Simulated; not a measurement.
# TiAl: the effect of functional

Crystal: TiAl.

```
Ti Al
1.0
     3.11417    0.00000    0.00000
     0.00000    3.11417    0.00000
     0.00000    0.00000    3.11417
Ti Al
1 1
Direct
  0.00000 0.00000 0.00000
  0.50000 0.50000 0.50000
```

The cell comes from a database or a generator and needn't be the stable form of this composition.

The cell isn't the ideal one: volume scaled by 0.94.

Alike in all runs:

- Program: an electronic-structure code
- Task: single point
- Potentials or basis: all-electron LAPW, scalar-relativistic
- Cutoff: 215 eV (chosen from the basis error)
- Basis error allowed: 0.001 eV/atom
- k mesh: 8 × 8 × 8
- Occupations: fermi-dirac, width 0.05 eV
- Spin: no spin polarisation

```csv
functional,pressure (GPa)
LDA,1.3
PBEsol,?
r2SCAN,7.5
```

Question: What does the run with functional PBEsol give?

Answer: Pressure 5.2 GPa.

Runs at the PBE level aren't shown here.

Time and hardware: 3 timed runs behind this (inputs of 2 atoms) took 13 to 23 s of wall time each, on one thread of Intel Xeon at 2.5 GHz (Skylake/Cascade Lake). The hosts were shared, so the times are rough. The program was a development build.
